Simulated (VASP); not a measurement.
Cu2Se (Berzelianite) under changes of volume

One of the cells (16.930 Å³/atom); the others are scaled copies at fixed shape and fractional positions:

```
Se Cu
1.0
     0.00000    2.93934    2.93934
     2.93934    0.00000    2.93934
     2.93934    2.93934    0.00000
Se Cu
1 2
Direct
  0.00000 0.00000 0.00000
  0.50000 0.50000 0.50000
  0.75000 0.75000 0.75000
```

| Quantity | Value |
| --- | --- |
| Program | VASP 6.6.1 |
| Functional | PBE |
| Potentials or basis | VASP PAW PBE potentials, release 64 (Se, Cu) |
| Cutoff | 520 eV |
| k mesh | 8 × 8 × 8 |
| Occupations | fermi-dirac, width 0.05 eV |
| Spin | no spin polarisation |

```csv
volume (Å³/atom),energy over the lowest point (meV/atom),pressure (GPa)
15.602,9.78,4.4
15.934,2.76,2.2
16.266,0.00,0.3
16.930,?,?
17.262,12.81,-4.3
17.594,22.82,-5.5
```

Problem. What does the run at 16.930 Å³/atom give?

Solution. Energy over the lowest point 5.43 meV/atom; pressure -3.0 GPa.

Worked out: A Birch-Murnaghan fit of order 3 (a polynomial in V^(-2/3)) to the other rows has its minimum at 16.34 Å³/atom with B0 = V·E''(V) = 88 GPa and B' = 4.9. It gives 5.44 meV/atom at 16.930 Å³/atom, against the run's 5.43, and -dE/dV = -2.9 GPa, against -3.0.

Energies are extrapolated to zero smearing.

Caveats: the run has no spin polarisation.

Cost: 6 timed runs behind this (PBE equation of state; inputs of 3 atoms) took 34 to 40 s of wall time each (median 36 s), on one MPI rank of Intel Xeon Platinum 8488C (Sapphire Rapids). Launch command: `mpirun -np 1 vasp_std > vasp.out`. The hosts were shared, so the times are rough.
